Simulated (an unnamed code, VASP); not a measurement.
**One calculation of PbS, two programs**

The input INCAR:

```
  PREC = Accurate
  ENCUT = 600
  EDIFF = 1E-7
  ISMEAR = -1
  SIGMA = 0.05
  LREAL = F
  LASPH = T
  NELM = 100
  ALGO = Normal
  ISIF = 3
  LWAVE = F
  LCHARG = F
  GGA = RP
  IVDW = 12
  IBRION = 2
  NSW = 60
  EDIFFG = -0.01
```

The input KPOINTS:

```
Automatic mesh
0
Gamma
  7 7 7
```

File POSCAR:

```
PbS
1.0
    3.6536590000      0.0000000000      0.0000000000
    0.0000000000      3.6536590000      0.0000000000
    0.0000000000      0.0000000000      3.6536590000
Pb S
1 1
Direct
    0.0000000000      0.0000000000      0.0000000000
    0.5000000000      0.5000000000      0.5000000000
```

Contents of input.yaml:

```yaml
crystal:
  lattice:
    - [3.653659, 0.0, 0.0]
    - [0.0, 3.653659, 0.0]
    - [0.0, 0.0, 3.653659]
  atoms:
    - { symbol: Pb, position: [0.0, 0.0, 0.0] }
    - { symbol: S, position: [0.5, 0.5, 0.5] }
hamiltonian:
  xc: rpbe
  pseudopotentials: { kind: paw }
  dispersion: d3bj
kpoints:
  mp_grid: { grid: [7, 7, 7] }
scf:
  occupations: { method: fermi_dirac, width: 0.05 }
output:
  forces: true
  stress: true
  eigenvalues: true
relax:
  f_tol: 0.01
  max_steps: 40
  cell: { stress_tol: 0.05 }
```

Measurements of this composition are mostly on another form, of space group No. 225.

Alike in both runs: task relaxation of cell and atoms; functional RPBE; dispersion D3(BJ); k mesh 7 × 7 × 7; occupations fermi-dirac, width 0.05 eV; no spin polarisation.

```csv
,VASP,unnamed code
version,VASP 6.6.1,unnamed code
potentials or method,"VASP PAW PBE potentials, release 64 (Pb_d, S)",unnamed-code PAW
plane-wave cutoff (eV),600,420
valence electrons in the cell,20,20
```

VASP gave:

* gap on the k mesh at the Fermi level, each at its own relaxed structure (eV): none
* relaxed volume (Å³/atom): 18.64
* relaxed cell length with the largest relative difference (Å): 3.341
* energy change over the relaxation (meV/atom): -398

Estimate the unnamed code's values.

gap on the k mesh at the Fermi level, each at its own relaxed structure (eV): none; relaxed volume (Å³/atom): 18.65; relaxed cell length with the largest relative difference (Å): 3.341; energy change over the relaxation (meV/atom): -397.

A gap of «none» marks a metal or a gap that the smearing closes.

Caveats: the volume moved by over 15 %; pairwise dispersion overbinds metals, which lowers pressure and volume; the PAW data sets were made with another functional, which shifts forces and pressure a little (VASP); the plane-wave basis is chosen anew once the cell has moved, so the energies of steps on either side of that aren't comparable (unnamed code); the PAW data sets come from PBE, with cores solved anew for the run's functional, which leaves a small shift of forces and pressure (unnamed code). The runs have no spin-orbit coupling, so splittings on Pb are missing.

How long it took:

- unnamed code: 2.3 s of wall time on 2 threads of an Intel Xeon 6975P-C (Granite Rapids), started by `dft run input.yaml --threads 2 --pin off --max-ram 5632MiB --backend cpu --events-out ev --progress --plain --runs-dir out`.

Each time is that of a single run on a host shared with other jobs, which can slow it. The unnamed code's time covers its whole relaxation, of 6 steps. The unnamed code was a development build. These times show the scale of the cost.
